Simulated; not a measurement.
LuFeC2 (Amm2); total moment held at 0.97 μB.

```
CELL_PARAMETERS angstrom
3.45355 0.00000 0.00000
0.00000 2.24876 2.95638
0.00000 -2.24876 2.95638
ATOMIC_POSITIONS crystal
Lu 0.00000 0.99225 0.99225
Fe 0.50000 0.39129 0.39129
C 0.50000 0.85728 0.54418
C 0.50000 0.54418 0.85728
```

The geometry is a structure from the Materials Project, held fixed and not relaxed.

Settings: LDA, 7×7×7 k mesh, Fermi–Dirac smearing of 0.08 eV. LAPW is all-electron LAPW. Site moments are integrated in spheres about the atoms. Start moments (μB): Fe2 0.97.

The self-consistent cycle went as follows.

```tsv
iteration	Harris–Foulkes energy less the last (meV)	density residual (eV)	M (μB)	∫|m| (μB)
1	-2844.843	8.8e+00	0.9700	1.0432
2	-1394.789	3.9e+00	0.9700	1.0613
3	-1046.460	4.0e+00	0.9700	1.0199
4	-263.445	5.5e-01	0.9700	1.0687
5	-77.147	2.7e-01	0.9700	1.0597
6	-7.369	9.2e-03	0.9700	1.0759
7	-1.987	3.9e-03	0.9700	1.0791
8	-0.498	1.9e-03	0.9700	1.0777
9	-0.114	3.0e-04	0.9700	1.0796
10	-0.009	3.3e-05	0.9700	1.0813
11	-0.001	3.0e-06	0.9700	1.0813
12	0.000	2.2e-07	0.9700	1.0813
13	0.000	6.4e-08	0.9700	1.0814
```

Site moments (μB): Lu1 0.00, Fe2 0.94, C3 0.00, C4 0.00. Cell moment 0.97 μB.

The runs typed with the search for lower states off end where their start leads. Spin–orbit coupling is left out although heavy atoms are present. These are results for the start and cell typed. The real compound can order otherwise, in a larger cell, or not at all, since semilocal functionals without spin fluctuations often overstate magnetism; near a collapse of the moment, mesh and smearing move it by tens of per cent.

The run behind this (4 atoms in its input) needed 2.9 min (wall time) on 2 threads of Arm Neoverse V2, with a peak memory of 1 GiB. Command: `dft run input.yaml --threads 2 --pin off --max-ram 6144MiB --backend cpu --events-out ev --progress --plain --runs-dir out`. The host was shared with other jobs. The program was a development build.
